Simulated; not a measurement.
# Zn₂PHO₅ — ¹⁷O NMR of the central transition

Cell: a computed structure from the Materials Project (it need not be an observed phase), taken as it stands.

Space group P-1 (No. 2); a = 5.6113, b = 5.7576, c = 6.5862 Å, α = 77.93°, β = 77.67°, γ = 87.34°.

```csv
site,Wyckoff,site symmetry,x,y,z
Zn1,2i,1,0.3870,0.2509,0.5001
Zn3,2i,1,0.0281,0.7401,0.8117
H,2i,1,0.4291,0.9200,0.8205
P,2i,1,0.8370,0.2507,0.7233
O9,2i,1,0.7757,0.9947,0.8472
O11,2i,1,0.9418,0.3893,0.8654
O13,2i,1,0.6012,0.3792,0.6654
O15,2i,1,0.9705,0.7510,0.4867
O17,2i,1,0.3578,0.8967,0.7022
```

One atom of each set is listed.

All values are calculated (DFT, r2SCAN, plane waves and PAW, scalar-relativistic, 500 eV cutoff, Γ-centred 4×4×4 k-points, Fermi–Dirac smearing 0.02 eV), not measured.

¹⁷O has I = 5/2 and Q = -25.58 mb (Pyykkö 2018); at 21.1 T its Larmor frequency is ν₀ = 121.8 MHz. Only the quadrupole interaction is simulated: positions count from each site's isotropic chemical shift, and J coupling is left out, as are shift anisotropy and dipolar coupling, which fast spinning averages.

**Question.** What does the ¹⁷O spectrum (fast magic-angle spinning) show for each site?

**Answer.** 

```tsv
site	first shell	C_Q (MHz)	η	P_Q (MHz)	δ_QIS (ppm)	breadth (kHz)
O9	1 P at 1.54 Å, 1 Zn at 2.00 Å; also 1 H at 2.06 Å, 1 Zn at 3.23 Å	-5.74	0.45	5.93	-14.2	4.02
O11	1 P at 1.56 Å, 2 Zn at 2.04–2.14 Å; also 1 Zn at 3.27 Å	-5.81	0.59	6.13	-15.2	4.29
O13	1 P at 1.57 Å, 2 Zn at 2.04–2.18 Å	-5.78	0.57	6.08	-15.0	4.22
O15	1 P at 1.56 Å, 2 Zn at 1.99–2.22 Å; also 1 Zn at 3.17 Å	-6.16	0.88	6.92	-19.4	5.28
O17	1 H at 0.98 Å, 3 Zn at 2.02–2.18 Å	-5.53	0.38	5.66	-13.0	3.65
```

δ_QIS = −(ν_Q²/30ν₀²)[I(I+1) − 3/4](1 + η²/3) × 10⁶ ppm with ν_Q = 3|C_Q|/[2I(2I−1)]; it falls as 1/B₀² in ppm, and the breadth as 1/B₀ in kHz.

At O11 and O13 V_zz points along its shortest bond, to P (within 7°) in each case. At O17 V_zz points along its shortest bond, to H (within 4°).

At this cell the r2SCAN pressure is -6 GPa, so with r2SCAN the cell would shrink if it were relaxed. The entry's cell may itself be off. The largest force is 0.5 eV/Å, so the atoms aren't at the calculated equilibrium and relaxing them would move these values.

Hardware: 1 thread of Intel Xeon Platinum 8259CL CPU @ 2.50GHz (Skylake/Cascade Lake) (x86_64; 44 cores open to the job, memory cap 2.5 GiB, no GPU), a shared host with a load of 0.6 a core. Wall time 1.8 min, CPU time 1.8 min, peak memory 1.2 GiB.
